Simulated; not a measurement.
# Ag3SI: the band gap up the ladder of functionals

One table from this session's results is given with a row withheld; the runs are named, their logs left out.

Program: an electronic-structure code. PAW datasets, plane waves. Spin-unpolarised throughout; all numbers are computed.

**Starting point**

The cell was relaxed beforehand with r2SCAN.

The symmetry is R3 (No. 146, trigonal); conventional cell a = 6.921 Å, c = 8.545 Å, 23.63 Å³ an atom. Around Ag lie 2 S at 2.54–2.58 Å and 2 I at 3.02–3.23 Å; around S lie 6 Ag at 2.54–2.58 Å; around I lie 6 Ag at 3.02–3.23 Å.

Coordinates:

```cif
data_structure
_symmetry_space_group_name_H-M 'P 1'
_symmetry_Int_Tables_number 1
_cell_length_a 4.9070
_cell_length_b 4.9070
_cell_length_c 4.9070
_cell_angle_alpha 89.688
_cell_angle_beta 89.688
_cell_angle_gamma 89.688
_cell_volume 118.15
loop_
_atom_site_label
_atom_site_type_symbol
_atom_site_fract_x
_atom_site_fract_y
_atom_site_fract_z
_atom_site_occupancy
Ag1 Ag 0.53310 0.88654 0.01893 1
Ag2 Ag 0.01893 0.53310 0.88654 1
Ag3 Ag 0.88654 0.01893 0.53310 1
S1 S 0.03593 0.03593 0.03593 1
I1 I 0.49440 0.49440 0.49440 1
```

The first run:

File input.yaml:

```yaml
crystal:
  lattice:
    - [3.4602986733, 1.9978043705, 2.8483989406]
    - [-3.4602986733, 1.9978043705, 2.8483989406]
    - [0.0, -3.995608741, 2.8483989406]
  atoms:
    - { symbol: Ag, position: [0.5331030266, 0.8865355149, 0.018929932] }
    - { symbol: Ag, position: [0.018929932, 0.5331030266, 0.8865355149] }
    - { symbol: Ag, position: [0.8865355149, 0.018929932, 0.5331030266] }
    - { symbol: S, position: [0.0359335401, 0.0359335401, 0.0359335401] }
    - { symbol: I, position: [0.4943979865, 0.4943979865, 0.4943979865] }
kpoints:
  mp_grid: { grid: [6, 6, 6] }
  band_path:
    path:
      - [[0.0, 0.0, 0.0], [0.5, 0.5, 0.5], [0.5053792613908, 0.4946207386092, 0.5]]
      - [[0.5, -0.4946207386092, 0.4946207386092], [0.5, 6.660527674141e-17, -4.073716180001e-18], [0.0, 0.0, 0.0], [0.4973103693046, -0.4973103693046, 2.45079521925e-17]]
      - [[0.5026896306954, 1.220106842088e-17, 0.4973103693046], [0.5, 1.220106842088e-17, 0.5], [0.0, 0.0, 0.0]]
    npoints: 10
hamiltonian:
  xc: pbe
scf:
  occupations: { method: fermi_dirac, width: 0.02 }
  n_extra_bands: 5
output:
  forces: true
  stress: true
  eigenvalues: true
```

Command:

```bash
> dft run input.yaml --threads 2 --pin off --max-ram 29491MiB --backend cpu --events-out ev --progress --plain --runs-dir out
```

Among the steps run: PBE bands along the symmetry lines; r2SCAN at the same geometry; HSE06; PBE+SOC at the same geometry; PBE0 at the same geometry; LDA; DDH-PBE0 at the same geometry; r2SCANh.

One table of the session follows, with a row left open; its other results are not shown here.

| level | gap (eV) |
| --- | --- |
| PBE | ? |
| r2SCAN | 0.97 |
| HSE06 | 1.51 |
| PBE+SOC | 0.41 |
| PBE0 | 2.16 |
| LDA | 0.39 |
| DDH-PBE0 | 1.25 |
| r2SCANh | 1.56 |

**Question.** Estimate the row for PBE.

As computed: gap (eV): 0.57. In the column «gap (eV)» it lies between PBE+SOC (0.41) and r2SCAN (0.97).

Meshes: PBE 6×6×6, r2SCAN 6×6×6, HSE06 4×4×4, PBE+SOC 6×6×6, PBE0 4×4×4, LDA 6×6×6, DDH-PBE0 4×4×4, r2SCANh 4×4×4

PBE reaches 38 % of the HSE06 value, and r2SCAN 64 %. PBE0 lies 0.65 eV above HSE06, which differs from it by screening the long-range exchange.

Caveats from the session: Warnings in the runs' records: stress exchange threshold loose, stress scf threshold loose.

Wall time of the runs with 5 atoms in the input, where recorded: LDA single point, 15 s; PBE band structure, 19 s; r2SCAN single point, 25 s. They ran on 2 threads (processor not recorded). The times give a sense of scale, and aren't a controlled comparison. The program was a development build.
